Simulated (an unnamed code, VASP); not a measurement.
**BaH: VASP beside the unnamed code**

File INCAR:

```
PREC = Accurate
ENCUT = 600
EDIFF = 1E-7
ISMEAR = 0
SIGMA = 0.1
LREAL = F
LASPH = T
NELM = 100
ALGO = Normal
ISIF = 3
LWAVE = F
LCHARG = F
GGA = PE
IBRION = 2
NSW = 80
EDIFFG = -0.01
```

Contents of KPOINTS:

```
regular mesh
0
Gamma
  12 12 12
```

The input POSCAR:

```
BaH
1.0
    0.0000000000      2.9847699851      2.9847699851
    2.9847699851      0.0000000000      2.9847699851
    2.9847699851      2.9847699851      0.0000000000
Ba H
1 1
Direct
    0.0000000000      0.0000000000      0.0000000000
    0.5000000000      0.5000000000      0.5000000000
```

Input for the unnamed code:

```yaml
crystal:
  lattice:
    - [0.0, 2.9847699851, 2.9847699851]
    - [2.9847699851, 0.0, 2.9847699851]
    - [2.9847699851, 2.9847699851, 0.0]
  atoms:
    - { symbol: Ba, position: [0.0, 0.0, 0.0] }
    - { symbol: H, position: [0.5, 0.5, 0.5] }
basis:
  ecutwfc: 420
kpoints:
  mp_grid: { grid: [12, 12, 12] }
hamiltonian:
  xc: pbe
scf:
  occupations: { method: gaussian, width: 0.1 }
output:
  forces: true
  stress: true
  eigenvalues: true
relax:
  adjacent_minimum: "off"
  f_tol: 0.01
  max_steps: 60
  cell: { stress_tol: 0.1 }
```

Alike in both runs: task relaxation of cell and atoms; functional PBE; k mesh 12 × 12 × 12; occupations gaussian, width 0.1 eV; no spin polarisation.

|  | VASP | unnamed code |
| --- | --- | --- |
| version | VASP 6.6.1 | unnamed code |
| potentials or method | VASP PAW PBE potentials, release 64 (Ba_sv, H) | scalar-relativistic, plane waves, PAW |
| plane-wave cutoff (eV) | 600 | 420 |
| valence electrons in the cell | 11 | 11 |

|  | VASP | unnamed code | unnamed code less VASP |
| --- | --- | --- | --- |
| gap on the k mesh at the Fermi level, each at its own relaxed structure (eV) | none | none | - |
| relaxed volume (Å³/atom) | 25.00 | 24.50 | -0.506 |
| relaxed cell length with the largest relative difference (Å) | 4.135 | 4.107 | -0.0281 |
| energy change over the relaxation (meV/atom) | -7 | -11 | -3.8 |

A gap of «none» marks a metal or a gap that the smearing closes.

Spin-orbit coupling is left out, which matters for the levels of Ba.
